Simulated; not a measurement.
# NaRhO2: the cell at several levels of theory

The task here is to estimate one member of a computed series from the others.

Code: an electronic-structure code. PAW datasets, plane waves, zero pressure. Calculated at 0 K for a non-magnetic cell.

## The cell

Space group R-3m (No. 166), trigonal; conventional cell a = 3.117 Å, c = 15.275 Å, 10.71 Å³ an atom. Na has 6 O at 2.35 Å; Rh has 6 O at 2.07 Å; O has 3 Rh at 2.07 Å and 3 Na at 2.35 Å.

As a file:

```
CELL_PARAMETERS angstrom
1.55867 0.89990 5.09169
-1.55867 0.89990 5.09169
0.00000 -1.79980 5.09169
ATOMIC_POSITIONS crystal
Na 0.00000 0.00000 0.00000
Rh 0.50000 0.50000 0.50000
O 0.76592 0.76592 0.76592
O 0.23408 0.23408 0.23408
```

Set-up of the first run:

input.yaml

```yaml
crystal:
  lattice:
    - [1.5586689691, 0.8998979489, 5.0916889096]
    - [-1.5586689691, 0.8998979489, 5.0916889096]
    - [0.0, -1.7997958978, 5.0916889096]
  atoms:
    - { symbol: Na, position: [0.0, 0.0, 0.0] }
    - { symbol: Rh, position: [0.5, 0.5, 0.5] }
    - { symbol: O, position: [0.76591733, 0.76591733, 0.76591733] }
    - { symbol: O, position: [0.23408267, 0.23408267, 0.23408267] }
kpoints:
  mp_grid: { grid: [8, 8, 8] }
hamiltonian:
  xc: pbe
scf:
  occupations: { method: fermi_dirac, width: 0.02 }
relax:
  f_tol: 0.005
  cell: {}
```

Started as:

```sh
$ dft run input.yaml --threads 2 --pin off --max-ram 2211MiB --backend cpu --events-out ev --progress --plain --runs-dir out
```

Among the steps run: Relaxation with PBE; Relaxing with r2SCAN; Relaxing with PBEsol; Relaxation with LDA; Relaxation with HSE06.

One table of the session follows, with a row left open; its other results are not shown here.

It belongs to the step «The cells side by side». 

| level | a (Å) | c (Å) | volume (Å³/atom) |
| --- | --- | --- | --- |
| PBE | 3.157 | 15.493 | 11.143 |
| r2SCAN | 3.116 | 15.321 | 10.737 |
| PBEsol | ? | ? | ? |
| LDA | 3.091 | 14.894 | 10.271 |
| HSE06 | 3.094 | 15.473 | 10.687 |

Estimate the missing values for PBEsol.

As computed: a (Å): 3.120; c (Å): 15.224; volume (Å³/atom): 10.698. In the column «a (Å)» it lies between r2SCAN (3.116) and PBE (3.157).

From the start to the first minimum the volume moved by +4.0 %. LDA gives the smallest cell and PBE the largest; they differ by 8.5 % in volume, a mean of 2.8 % in length. The meshes differ: PBE 8×8×8, r2SCAN 8×8×8, PBEsol 8×8×8, LDA 8×8×8, HSE06 6×6×6.

Wall time of the runs with 4 atoms in the input: PBEsol relaxation, 10 s; PBE relaxation, 11 s; LDA relaxation, 12 s; r2SCAN relaxation, 18 s; HSE06 relaxation, 3.6 min. They ran on 2 threads of Arm Neoverse V1. This isn't a like-for-like benchmark. The hosts were shared, and the program was a development build.
